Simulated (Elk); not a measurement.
PbI2 in Elk: the effect of functional

The system is PbI2.

```
Pb I
1.0
     4.55500    0.00000    0.00000
    -2.27750    3.94475    0.00000
     0.00000    0.00000    6.97700
Pb I
1 2
Cartesian
  0.0000 0.0000 0.0000
  2.2775 1.3149 5.1281
  0.0000 2.6298 1.8489
```

Alike in all runs:

```yaml
Program: Elk 11.2.3 (patched build)
Task: band structure
Potentials_or_basis: APW+lo
rgkmax: 8
k_mesh: 7 × 7 × 4
Occupations: fermi-dirac, width 0.05 eV
Spin: no spin polarisation
```

| functional | gap on the mesh (eV) |
| --- | --- |
| PBEsol | ? |
| LDA | 2.04 |
| TB-mBJ | 2.94 |

Question: What does the run with functional PBEsol give?

Answer: gap on the mesh 2.12 eV.

Caveats: spin-orbit coupling is left out, which as a rule narrows the gap of such compounds by several tenths of an eV; some core charge leaks from the spheres; this is a model potential without an energy functional, so only levels have meaning (some runs).

Wall time of the runs with 3 atoms in the input: LDA band structure, 28 s; PBEsol band structure, 32 s; TB-mBJ band structure, 6.5 min. They ran on 8 threads of Intel Xeon Platinum 8488C (Sapphire Rapids). Each time covers all that its run computed. The hosts were shared with other jobs.
